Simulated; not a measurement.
# TiNi: the effect of functional

The system is TiNi.

```xyz
2
Lattice="2.7174 0.0000 0.0000 0.0000 2.7174 0.0000 0.0000 0.0000 3.5574" Properties=species:S:1:pos:R:3 pbc="T T T"
Ni    0.0000    0.0000    0.0000
Ti    1.3587    1.3587    1.7787
```

The cell comes from a database or a generator and needn't be the stable form of this composition.

The cell isn't the ideal one: volume scaled by 0.98.

Alike in all runs:

```yaml
Program: an electronic-structure code
Task: single point
Potentials_or_basis: all-electron LAPW, scalar-relativistic
Basis_error_allowed: 0.001 eV/atom
k_mesh: 10 × 10 × 8
Occupations: fermi-dirac, width 0.05 eV
Spin: collinear spin, ferromagnetic start
Starting_moments: "[1.0, 1.0] μB"
```

| functional | cutoff | pressure (GPa) | moment (μB) |
| --- | --- | --- | --- |
| LDA | 272 eV (chosen from the basis error) | -9.0 | 0.00 |
| PBEsol | 273 eV (chosen from the basis error) | -3.2 | 0.00 |
| r2SCAN | 273 eV (chosen from the basis error) | ? | ? |

Task: What does the run with functional r2SCAN give?

Result: Pressure 0.5 GPa; moment 0.50 μB.

Caveats: the starting moments weren't kept (some runs).

Runs at the PBE level aren't shown here.

Wall time of the runs with 2 atoms in the input: LDA single point, 24 s; PBEsol single point, 28 s; r2SCAN single point, 45 s. They ran on 2 threads of Arm Neoverse V2. The times give a sense of scale, and aren't a controlled comparison. The hosts were shared, and the program was a development build.
